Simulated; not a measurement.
# Ta: single points about a listed cell

How do energy, forces, pressure and gap of Ta change under random distortions, further strains and shifts, swapped elements? Each case is one self-consistent run.

Method: DFT PBE, scalar-relativistic, plane waves, PAW.

1 further run of the same task is left out (set aside as unsound or not needed).

## Step 1: The structure to begin with

Symmetry: Fm-3m, No. 225, cubic system. The conventional cell has a = 4.220 Å, b = 4.220 Å, c = 4.220 Å, α = 90.00°, β = 90.00°, γ = 90.00°. Ta (site symmetry m-3m) is surrounded by 12 Ta at 2.98 Å.

Coordinates:

```
CELL_PARAMETERS angstrom
0.00000 2.11000 2.11000
2.11000 0.00000 2.11000
2.11000 2.11000 0.00000
ATOMIC_POSITIONS crystal
Ta 0.00000 0.00000 0.00000
```

The structure comes from the Crystallography Open Database.

## Step 2: A random distortion, cell strained

What differs from the listed cell: strain xx, yy, zz, yz, xz, xy = +4.8, +4.3, +4.4, -0.1, +0.5, +0.0 %.

Input file input.yaml:

```yaml
crystal:
  lattice:
    - [0.0104867, 2.2000126, 2.2010676]
    - [2.2219777, -0.0017935, 2.2133478]
    - [2.2113644, 2.2016795, 0.0088198]
  atoms:
    - { symbol: Ta, position: [0.0, 0.0, 0.0] }
basis:
  ecutwfc: 420
kpoints:
  mp_grid: { grid: [14, 14, 14] }
hamiltonian:
  xc: pbe
scf:
  occupations: { method: gaussian, width: 0.1 }
output:
  forces: true
  stress: true
  eigenvalues: true
  populations: true
```

Started as:

```console
$ dft run input.yaml --threads 1 --pin off --max-ram 1331MiB --backend cpu --events-out ev --progress --plain --runs-dir out
```

Output, cut to the lines that bear on the results:

```text
Warning: RAYON_NUM_THREADS=1 ignored (pool sized by the plan → 1); use --threads N
[...]
Pseudopotentials: kind: paw
Pseudopotential: Ta, paw, valence charge 13, recommended cutoff 420 eV (normal), Ta.paw
Functional definition: PBE
[...]
Crystal: 1 atoms, lattice volume = 21.450 Å³
Basis set: ecut = 420 eV, 411 PW (Γ), exchange–correlation on 48×48×48 points (8 copies of the dense FFT grid, shifted against one another)
Bands: 11, of which v1, the nominal top of the filled ones, is band 7 counted from 1 (6 counted from 0)
Symmetry: 2 space group operations
Space group: P-1 (ITA 2), of the structure as read, at distance tolerance 2.8e-5 Å
k-points: 1376 of 2744
[...]
SCF iter   1: F=—  HF=-9931.835731 eV  |F-HF|=—  |Δ(HF+E_count)|=         —  Δρ=3.36e-3  dr2=1.85e-3  ethr=1.77e-3  ⟨swp⟩=5.1  Hψ=84804  notcnv=0
[...]
SCF iter   6: F=-9931.835683 eV  HF=-9931.835683 eV  |F-HF|=2.49e-9  |Δ(HF+E_count)|=   2.94e-8  Δρ=8.50e-6  dr2=6.08e-9  ethr=7.69e-10  ⟨swp⟩=4.7  Hψ=47659  notcnv=0
[...]
SCF converged after 6 iterations
Free energy (F): -9931.835683 eV
[...]
E sigma→0 (E₀):  -9931.832379 eV
Entropy (-TS):   -0.006608 eV (-6.608 meV/atom)
Fermi energy:    15.537844 eV
[...]
--- Forces (eV/Å), atoms counted from 1 ---
  atom   1  Ta     0.00000000     0.00000000     0.00000000
[...]
--- Stress (GPa, compression-positive) ---
      -19.249530       0.000924      -0.419287
        0.000924     -19.557081       0.075372
       -0.419287       0.075372     -19.487342
  P = ⅓ Tr σ = -19.4313 GPa (-194.313 kbar)
--- Band table (eV; the first three rows and the last of 1376) ---
  k-point 0: bands = ["-52.4014", "-18.5233", "-18.5147", "-18.5060", "7.9966", "15.9156", "16.0138", "16.0653", "18.4607", "18.5246", "27.3520"]
[...]
--- Löwdin populations: 1 site ---
  site symbol       q [e]
     0     Ta     12.8512
  spilling = 0.011444 (of n_electrons = 13.000000)
```

It took 44 s on 1 thread of an x86-64 CPU, shared host; peak memory 0.59 GiB.

Per atom:

```csv
atom,Löwdin electrons
Ta1,12.85
```

## Step 3: A distortion of lower symmetry

What differs from the listed cell: strain xx, yy, zz, yz, xz, xy = -4.4, +1.6, -4.4, +0.0, +0.0, +0.0 %.

Input file input.yaml:

```yaml
crystal:
  lattice:
    - [0.0, 2.1427683, 2.0161683]
    - [2.0161683, 0.0, 2.0161683]
    - [2.0161683, 2.1427683, 0.0]
  atoms:
    - { symbol: Ta, position: [0.0, 0.0, 0.0] }
basis:
  ecutwfc: 420
kpoints:
  mp_grid: { grid: [16, 16, 16] }
hamiltonian:
  xc: pbe
scf:
  occupations: { method: gaussian, width: 0.1 }
output:
  forces: true
  stress: true
  eigenvalues: true
```

Started as:

```console
$ dft run input.yaml --threads 1 --pin off --max-ram 1331MiB --backend cpu --events-out ev --progress --plain --runs-dir out
```

Output, cut to the lines that bear on the results:

```text
Warning: RAYON_NUM_THREADS=1 ignored (pool sized by the plan → 1); use --threads N
[...]
[... 3 set-up lines as earlier in the session ...]
[...]
Crystal: 1 atoms, lattice volume = 17.420 Å³
Basis set: ecut = 420 eV, 339 PW (Γ), exchange–correlation on 40×40×40 points (8 copies of the dense FFT grid, shifted against one another)
Bands: 11, of which v1, the nominal top of the filled ones, is band 7 counted from 1 (6 counted from 0)
Symmetry: 16 space group operations
Space group: I4/mmm (ITA 139), of the structure as read, at distance tolerance 2.6e-5 Å
k-points: 349 of 4096
[...]
SCF iter   1: F=—  HF=-9931.963578 eV  |F-HF|=—  |Δ(HF+E_count)|=         —  Δρ=4.63e-3  dr2=1.77e-3  ethr=1.77e-3  ⟨swp⟩=5.1  Hψ=21547  notcnv=0
[...]
SCF iter   6: F=-9931.963390 eV  HF=-9931.963390 eV  |F-HF|=0.00e0  |Δ(HF+E_count)|=  8.33e-10  Δρ=4.94e-7  dr2=1.47e-11  ethr=1.07e-11  ⟨swp⟩=2.2  Hψ=11211  notcnv=0
[...]
SCF converged after 6 iterations
Free energy (F): -9931.963390 eV
[...]
E sigma→0 (E₀):  -9931.959919 eV
Entropy (-TS):   -0.006941 eV (-6.941 meV/atom)
Fermi energy:    19.741952 eV
[...]
--- Forces (eV/Å), atoms counted from 1 ---
  atom   1  Ta    -0.00000000    -0.00000000    -0.00000000
[...]
--- Stress (GPa, compression-positive) ---
       13.196700       0.000000       0.000000
        0.000000      22.267282       0.000000
        0.000000       0.000000      13.196700
  P = ⅓ Tr σ = 16.2202 GPa (162.202 kbar)
--- Band table (eV; the first three rows and the last of 349) ---
  k-point 0: bands = ["-47.6245", "-13.5494", "-13.5279", "-13.5279", "11.3311", "19.6192", "20.4927", "20.4927", "22.8064", "24.1144", "32.1276"]
[...]
```

It took 6.8 s on 1 thread of an x86-64 CPU, shared host; peak memory 0.37 GiB.

## Step 4: A further run, with the input changed

input.yaml: that of step 3 with these lines changed.

```diff
@@ -9,2 +9,3 @@
   ecutwfc: 420
+  ecutrho_ratio: 8
 kpoints:
@@ -15,5 +16,6 @@
   occupations: { method: gaussian, width: 0.1 }
+  convergence: { dr2_threshold: 0.0001 }
 output:
   forces: true
+  eigenvalues: true
   stress: true
-  eigenvalues: true
```

Started as:

```console
$ dft run input.yaml --threads 1 --pin off --max-ram 1331MiB --backend cpu --events-out ev --progress --plain --runs-dir out
```

Output, cut to the lines that bear on the results:

```text
Warning: scf.convergence.dr2_threshold = 1e-4 eV is looser than this run's default, which is 1e-7 eV or tighter. The error in the forces grows as the threshold's square root, so leave the key out unless less accurate forces are enough
Warning: output.stress: scf.convergence.dr2_threshold = 1e-4 eV is looser than the 1e-10 eV advised for a printed stress (1e-10 eV for each atom of the cell: 1). What an SCF threshold leaves in a stress goes as its square root, and in the free energy as the threshold itself, and one [...]
Warning: RAYON_NUM_THREADS=1 ignored (pool sized by the plan → 1); use --threads N
[...]
[... 3 set-up lines as earlier in the session ...]
[...]
Crystal: 1 atoms, lattice volume = 17.420 Å³
Basis set: ecut = 420 eV, 339 PW (Γ), exchange–correlation on 60×54×60 points (8 copies of the dense FFT grid, shifted against one another)
Bands: 11, of which v1, the nominal top of the filled ones, is band 7 counted from 1 (6 counted from 0)
[... 2 set-up lines as earlier in the session ...]
k-points: 349 of 4096
[...]
SCF iter   1: F=—  HF=-9931.963583 eV  |F-HF|=—  |Δ(HF+E_count)|=         —  Δρ=4.68e-3  dr2=1.78e-3  ethr=1.77e-3  ⟨swp⟩=5.1  Hψ=21535  notcnv=0
[...]
SCF iter   6: F=-9931.963388 eV  HF=-9931.963388 eV  |F-HF|=1.46e-11  |Δ(HF+E_count)|=  8.44e-10  Δρ=4.92e-7  dr2=1.46e-11  ethr=1.07e-11  ⟨swp⟩=1.8  Hψ=10928  notcnv=0
[...]
SCF converged after 6 iterations
Free energy (F): -9931.963388 eV
[...]
E sigma→0 (E₀):  -9931.959918 eV
Entropy (-TS):   -0.006941 eV (-6.941 meV/atom)
Fermi energy:    19.741952 eV
[...]
--- Forces (eV/Å), atoms counted from 1 ---
  atom   1  Ta    -0.00000000    -0.00000000     0.00000000
[...]
--- Stress (GPa, compression-positive) ---
       13.196718       0.000000       0.000000
        0.000000      22.267291       0.000000
        0.000000       0.000000      13.196718
  P = ⅓ Tr σ = 16.2202 GPa (162.202 kbar)
--- Band table (eV; the first three rows and the last of 349) ---
  k-point 0: bands = ["-47.6245", "-13.5494", "-13.5279", "-13.5279", "11.3311", "19.6192", "20.4927", "20.4927", "22.8064", "24.1144", "32.1276"]
[...]
```

It took 8 s on 1 thread of an x86-64 CPU, shared host; peak memory 0.37 GiB.

## Step 5: Can this result be trusted?

The program finished normally, with warnings (force scf threshold loose, stress scf threshold loose). Its log warns: «scf.convergence.dr2_threshold = 1e-4 eV is looser than this run's default, which is 1e-7 eV or tighter. The error in the forces grows as the threshold's square root ...»

The threshold asked is loose, but the program put off the close and ended at dr2 = 1.5e-11, so little accuracy was lost here.

To undo it: delete scf.convergence.dr2_threshold (the default then holds).

```csv
run,ending,energy change,pressure (GPa),gap (eV),force (eV/Å),cycles,time
step 3,converged,0,16.2,0.00,0.00,6,6.8 s
altered,converged,0.0 meV/atom,16.2,0.00,0.00,6,8 s
```

Changing the numerical grids and convergence setting leaves the energy as it was (0.0 meV/atom).

## Step 6: A random distortion, cell strained

Against the listed cell: strain xx, yy, zz, yz, xz, xy = +2.6, +1.6, +2.9, -2.0, +0.3, -2.0 %.

Input file input.yaml:

```yaml
crystal:
  lattice:
    - [-0.0351104, 2.1020875, 2.1291377]
    - [2.1716964, -0.0840202, 2.1780475]
    - [2.1231664, 2.1024673, -0.0354902]
  atoms:
    - { symbol: Ta, position: [0.0, 0.0, 0.0] }
basis:
  ecutwfc: 420
kpoints:
  mp_grid: { grid: [14, 14, 14] }
hamiltonian:
  xc: pbe
scf:
  occupations: { method: gaussian, width: 0.1 }
output:
  forces: true
  stress: true
  eigenvalues: true
  populations: true
```

Started as:

```console
$ dft run input.yaml --threads 1 --pin off --max-ram 1331MiB --backend cpu --events-out ev --progress --plain --runs-dir out
```

Output, cut to the lines that bear on the results:

```text
Warning: RAYON_NUM_THREADS=1 ignored (pool sized by the plan → 1); use --threads N
[...]
[... 3 set-up lines as earlier in the session ...]
[...]
Crystal: 1 atoms, lattice volume = 20.145 Å³
Basis set: ecut = 420 eV, 393 PW (Γ), exchange–correlation on 48×48×40 points (8 copies of the dense FFT grid, shifted against one another)
Bands: 11, of which v1, the nominal top of the filled ones, is band 7 counted from 1 (6 counted from 0)
[... 1 set-up line as earlier in the session ...]
Space group: P-1 (ITA 2), of the structure as read, at distance tolerance 2.7e-5 Å
k-points: 1376 of 2744
[...]
SCF iter   1: F=—  HF=-9931.953987 eV  |F-HF|=—  |Δ(HF+E_count)|=         —  Δρ=2.86e-3  dr2=8.16e-4  ethr=1.77e-3  ⟨swp⟩=5.1  Hψ=84864  notcnv=0
[...]
SCF iter   6: F=-9931.954203 eV  HF=-9931.954203 eV  |F-HF|=1.02e-8  |Δ(HF+E_count)|=   2.98e-8  Δρ=1.83e-5  dr2=2.57e-8  ethr=6.84e-10  ⟨swp⟩=2.6  Hψ=56802  notcnv=0
[...]
SCF converged after 6 iterations
Free energy (F): -9931.954203 eV
[...]
E sigma→0 (E₀):  -9931.950909 eV
Entropy (-TS):   -0.006587 eV (-6.587 meV/atom)
Fermi energy:    16.720877 eV
[...]
--- Forces (eV/Å), atoms counted from 1 ---
  atom   1  Ta     0.00000000     0.00000000     0.00000000
[...]
--- Stress (GPa, compression-positive) ---
      -11.285108       1.777777       0.243918
        1.777777     -11.899850       1.718472
        0.243918       1.718472     -10.979591
  P = ⅓ Tr σ = -11.3882 GPa (-113.882 kbar)
--- Band table (eV; the first three rows and the last of 1376) ---
  k-point 0: bands = ["-51.0153", "-17.1458", "-17.0796", "-17.0274", "8.9175", "16.7522", "17.1458", "17.6458", "19.8679", "20.0491", "28.6798"]
[...]
--- Löwdin populations: 1 site ---
  site symbol       q [e]
     0     Ta     12.8724
  spilling = 0.009815 (of n_electrons = 13.000000)
```

Wall time 36 s (1 thread of an x86-64 CPU, shared host); peak memory 0.58 GiB.

Site by site:

```csv
atom,Löwdin electrons
Ta1,12.87
```

(Part 1 of 2 ends here.)
